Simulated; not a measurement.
**How much do the gradients of NbN depend on the method?**

Cell: an entry of the Crystallography Open Database (COD), whose atoms a relaxation with PBE at fixed cell left in place.

```
Nb N
1.0
     2.96700    0.00000    0.00000
    -1.48350    2.56950    0.00000
     0.00000    0.00000    5.53800
Nb N
2 2
Direct
  0.33333 0.66667 0.25000
  0.66667 0.33333 0.75000
  0.00000 0.00000 0.00000
  0.00000 0.00000 0.50000
```

Sites (sets of like atoms) are named by element and the number of their first atom in this list.

First run. The numbers come from a DFT calculation (PBE, plane waves and PAW, scalar-relativistic, collinear spin, 420 eV cutoff, Γ-centred 18×18×9 k-points, Fermi–Dirac smearing 0.05 eV). Start moments as typed (μB): 2 on each Nb, none on the rest.

```json
{"site": "Nb", "atom": "1", "V_zz (10²¹ V/m²)": "3.83", "η": "0.00"}
{"site": "N", "atom": "3", "V_zz (10²¹ V/m²)": "-0.80", "η": "0.00"}
```

Second run. The same atoms and settings, except that the functional is LDA.

Task: What does the second run give?

Result: 

```csv
site,atom,V_zz,η,change of V_zz
Nb,1,4.10,0.00,+0.27
N,3,-0.82,0.00,-0.02
```

The largest change of V_zz is on Nb, from 3.83 to 4.10. In per cent, |V_zz| changes by +7 on Nb (all sites that start above 2).

The run finds no gap above 0.1 eV (a metal, or nearly one), so the gradients can move by 10 % or more with the k-mesh. Without spin–orbit coupling (the program notes it for Nb) the gradients can shift by some per cent, and by up to a factor of two, as the program warns. The start moments die out, and the run ends without spin.
For the first run: At this cell the PBE pressure is 5 GPa, so with PBE the cell would grow if it were relaxed.
For the second run: At this cell the LDA pressure is -9 GPa, so with LDA the cell would shrink if it were relaxed.

Timing: two timed runs behind this (inputs of 4 atoms) took 16 s of wall time each, on one thread of AMD EPYC 9R14 (Zen 4). Launch command: `dft run input.yaml --threads 1 --pin off --max-ram 3072MiB --backend cpu --events-out ev --progress --plain --runs-dir out`. The hosts were shared, and the program was a development build.
